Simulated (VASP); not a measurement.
B2Ru: single point with PBE

B2Ru:

```
B Ru
1.0
     2.86718    0.00000    0.00000
     0.00000    4.65162    0.00000
     0.00000    0.00000    4.03964
B Ru
4 2
Direct
  0.00000 0.80443 0.36268
  0.50000 0.69557 0.63732
  0.00000 0.19557 0.36268
  0.50000 0.30443 0.63732
  0.00000 0.00000 0.84671
  0.50000 0.50000 0.15329
```

The cell is a database's computed one.

| Quantity | Value |
| --- | --- |
| Program | VASP 6.6.1 |
| Task | single point |
| Functional | PBE |
| Potentials or basis | VASP PAW PBE potentials, release 64 (B, Ru_pv) |
| Cutoff | 520 eV |
| k mesh | 6 × 4 × 4 |
| Occupations | gaussian, width 0.1 eV |
| Spin | no spin polarisation |
| Dipole correction | no |
| Further INCAR settings | ALGO = Normal; EDIFF = 1e-06; NBANDS = 29 |

- Pressure: 2.2 GPa
- Largest force: 0.172 eV/Å
- Band gap on the k mesh: none (metal or under the smearing width)

Forces on the atoms (eV/Å):
```
B    0.000  0.004  0.041
B    0.000 -0.004 -0.041
B    0.000 -0.004  0.041
B    0.000  0.004 -0.041
Ru   0.000  0.000  0.172
Ru   0.000  0.000 -0.172
```

Stress tensor (GPa, compression positive):
```
0.61 0.00 0.00
0.00 2.78 0.00
0.00 0.00 3.09
```

Levels at points of the mesh, in eV from the Fermi level:
| k point | band 17 | band 18 | band 19 | band 20 | band 21 | band 22 | band 23 | band 24 |
| --- | --- | --- | --- | --- | --- | --- | --- | --- |
| (0.00, 0.00, 0.00) | -2.96 | -2.15 | -1.74 | -1.16 | 0.07 | 1.84 | 4.07 | 4.21 |
| (0.50, 0.00, 0.00) | -2.19 | -2.19 | 0.56 | 0.56 | 1.72 | 1.72 | 1.74 | 1.74 |
| (0.00, 0.50, 0.00) | -2.84 | -2.84 | -2.21 | -2.21 | 2.29 | 2.29 | 2.59 | 2.59 |
| (0.50, 0.50, 0.00) | -3.69 | -3.69 | -0.28 | -0.28 | 1.47 | 1.47 | 3.40 | 3.40 |
| (0.00, 0.00, 0.50) | -2.58 | -2.48 | -1.86 | -1.79 | -0.57 | 0.91 | 2.86 | 4.10 |
| (0.50, 0.00, 0.50) | -2.92 | -2.92 | -0.20 | -0.20 | -0.16 | -0.16 | 1.10 | 1.10 |
| (0.00, 0.50, 0.50) | -2.64 | -2.64 | -1.36 | -1.36 | 0.38 | 0.38 | 2.73 | 2.73 |
| (0.50, 0.50, 0.50) | -3.16 | -3.16 | -2.44 | -2.44 | 0.93 | 0.93 | 1.11 | 1.11 |

Run time: 18 s on 1 thread of Intel(R) Xeon(R) 6975P-C (Granite Rapids) (shared host), peak memory 0.19 GiB.

Caveat: the k mesh is coarse (spacing up to 0.39 Å⁻¹), so the values aren't converged.
